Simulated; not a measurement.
SrC$_{2}$, one cell by several methods

```xyz
3
Lattice="-2.0572 2.0572 3.3153 2.0572 -2.0572 3.3153 2.0572 2.0572 -3.3153" Properties=species:S:1:pos:R:3 pbc="T T T"
Sr    0.0000    0.0000    0.0000
C     0.0000    0.0000    2.7318
C     0.0000    0.0000    3.8988
```

Atoms are numbered in the order listed.

The cell comes from COD entry 1522125, which wasn't checked; take it as a given geometry. The listed cell was then made from it by scaling, straining or moving an atom.

All numbers are computed: DFT, PBEsol, PAW with the program's default frozen-core files, scalar-relativistic; DFT, PBEsol, all-electron PAW with datasets made for the crystal, scalar-relativistic; DFT, PBEsol, all-electron LAPW, scalar-relativistic.

For PAW: a Γ-centred 14×14×14 k mesh, Fermi–Dirac smearing of 0.03 eV, cutoff 420 eV, no spin polarisation; the PAW files were made with PBE, and the program remakes their frozen cores for this functional. The crystal-made all-electron datasets (AE datasets) take a cutoff of 860 eV at this cell. LAPW targets a basis error of 0.5 meV/atom. The runs share mesh, smearing and spin set-up. Plane-wave (PAW) pressures include the program's estimate of the Pulay term.

Stress and pressure are positive in compression.

| quantity | PAW | AE datasets | LAPW |
| --- | --- | --- | --- |
| pressure (GPa) | 9.18 | 9.16 | 9.16 |
| stress xx (GPa) | -2.05 | -2.04 | -2.04 |
| stress zz (GPa) | 31.65 | 31.57 | 31.56 |
| force on C2, z (eV/Å) | -9.359 | -9.335 | -9.334 |
| band gap (eV) | 1.842 | 1.846 | 1.846 |

PAW's pressure differs from the LAPW value by +0.02 GPa.

Cost: 3 timed runs behind this (inputs of 3 atoms) needed 12 s to 8.7 min of wall time each, on one thread of Arm Neoverse V1. Launch command: `dft run input.yaml --threads 1 --pin off --max-ram 4096MiB --backend cpu --events-out ev --progress --plain --runs-dir out`. The hosts were shared, and the program was a development build.
